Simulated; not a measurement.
A 4-atom cell of SnS (Cmcm) from a materials database, relaxed with r2SCAN+rVV10: space group Cmcm (No. 63), orthorhombic; a = 3.717 Å, b = 11.393 Å, c = 5.665 Å in the conventional setting, 29.99 Å³ an atom. Sn is surrounded by 4 S at 2.58–2.89 Å; S is surrounded by 4 Sn at 2.58–2.89 Å. One-shot G0W0@r2SCAN on a 6×6×4 mesh (contour deformation, no spin-orbit coupling), from an r2SCAN gap of 0.970 eV over the mesh points (the G0W0 gap is indirect on the mesh); the number N of bands summed and the screening cutoff rise together. No spin polarisation and no zero-point or thermal motion.

| N | cutoff (eV) | 1000/N | G0W0 gap (eV) |
| --- | --- | --- | --- |
| 378 | 120 | 2.646 | 1.546 |
| 908 | 220 | 1.101 | 1.632 |

Question: Lay a straight line in 1000/N through these rows.

Answer: The slope is -0.0557 eV per unit of 1000/N and the intercept 1.693 eV.

Question: Predict the gap at N = 1652 (300 eV).

Answer: 1.693 + (-0.0557) × 0.605 = 1.659 eV; the run gives 1.658 eV, -0.001 eV from the line.

Question: With that run's result added, what limit do the last two rows suggest?

Answer: Their slope is (1.658 − 1.632)/(0.605 − 1.101) = -0.0524, which meets 1/N = 0 at 1.69 eV, against 1.693 eV from the first line. The two lines nearly agree; the k mesh isn't extrapolated.

No spin-orbit coupling is included; it can move band edges with weight on the heavy atoms by tenths of an eV.

Timing: 3 timed runs behind this (inputs of 4 atoms) took 85 s to 8.7 min of wall time each, on one NVIDIA H100 GPU, with 4 threads of AMD EPYC 7R13 (Zen 3). The hosts were shared, so the times are rough. The program was a development build.
